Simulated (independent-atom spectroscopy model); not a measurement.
# LaP₁₂Os₄: calculated X-ray and electron spectroscopy data

Density 7.932 g/cm³ (from a DFT-relaxed cell); formula mass 1270 g/mol; mass fractions La 10.9 %, P 29.2 %, Os 59.8 %.

**Electron-excited X-ray lines.** Line intensities are computed for a thin foil, without absorption or detector efficiency. Only a fixed set of main lines is modelled (Kα, Kβ; from Sc Lℓ, Lη, Lα, Lβ1-4,6,15, Lγ1-3; from Gd Mα and Mβ, which are rough), and Siegbahn partners within 80 eV are merged at their weighted mean. Lines under 0.5 % are left out.

Conditions: 60 keV beam, spectrum up to 40 keV.

Peaks as energy (keV) (assignment, relative intensity): 1.909 (Os Mα1,2, 59.7), 1.977 (Os Mβ, 18.1), 2.010 (P Kα1,2, 100.0), 2.136 (P Kβ1,3, 4.4), 4.649 (La Lα1,2, 7.5), 5.042 (La Lβ1, 3.3), 5.143 (La Lβ3, 0.76), 5.384 (La Lβ2,15, 1.2), 5.792 (La Lγ1, 0.55), 7.822 (Os Lℓ, 1.3), 8.904 (Os Lα1,2, 27.1), 10.176 (Os Lβ4, 1.5), 10.354 (Os Lβ1, 10.5), 10.511 (Os Lβ3, 1.8), 10.596 (Os Lβ2,15, 4.9), 12.096 (Os Lγ1, 2.0), 12.466 (Os Lγ2,3, 0.86).

**X-ray fluorescence.** Simulated primary fluorescence of a thick homogeneous sample (Sherman equation, xraylib cascade cross sections); no secondary enhancement or detector response. Only a fixed set of main lines is modelled (Kα, Kβ; from Sc Lℓ, Lη, Lα, Lβ1-4,6,15, Lγ1-3; from Gd Mα and Mβ, which are rough), and Siegbahn partners within 80 eV are merged at their weighted mean. Lines under 1 keV or 0.3 % are left out.

Conditions: 15 keV photons, incidence 30°, take-off 60° from the surface.

| energy (keV) | assignment | relative intensity | depth (μm) |
| --- | --- | --- | --- |
| 1.909 | Os Mα1,2 | 3.7 | 0.90 |
| 1.977 | Os Mβ | 1.1 | 0.78 |
| 2.010 | P Kα1,2 | 0.34 | 0.57 |
| 4.649 | La Lα1,2 | 1.2 | 1.5 |
| 5.042 | La Lβ1 | 0.81 | 1.7 |
| 7.822 | Os Lℓ | 4.1 | 3.1 |
| 8.904 | Os Lα1,2 | 100.0 | 3.6 |
| 9.336 | Os Lη | 1.7 | 3.8 |
| 10.176 | Os Lβ4 | 7.0 | 4.1 |
| 10.217 | Os Lβ6 | 1.3 | 4.2 |
| 10.354 | Os Lβ1 | 69.5 | 4.2 |
| 10.511 | Os Lβ3 | 8.8 | 4.3 |
| 10.596 | Os Lβ2,15 | 21.4 | 4.3 |
| 12.096 | Os Lγ1 | 12.0 | 3.8 |
| 12.466 | Os Lγ2,3 | 3.4 | 3.5 |

The depth is the 1/e sampling depth of each line in this geometry.

**X-ray optical constants.** Computed refractive index n = 1 − δ + iβ (Henke tables, independent atoms, no near-edge structure). The attenuation length counts photoabsorption alone, and no critical angle is given where β exceeds 0.3 δ.

```tsv
hν (eV)	δ	β	attenuation length (μm)	critical angle (°)
67.4	7.009e-02	3.386e-02	0.0432	–
719	1.819e-03	6.865e-04	0.200	–
929.7	1.155e-03	3.949e-04	0.269	–
1253.6	6.623e-04	1.659e-04	0.474	2.09
1410	5.237e-04	1.163e-04	0.602	1.85
6930.3	2.835e-05	2.791e-06	5.10	0.431
8047.8	2.099e-05	1.628e-06	7.53	0.371
9251.7	1.575e-05	9.814e-07	10.9	0.322
11600	9.871e-06	8.549e-07	9.95	0.255
```

The total electron density is 2.03 per Å³.
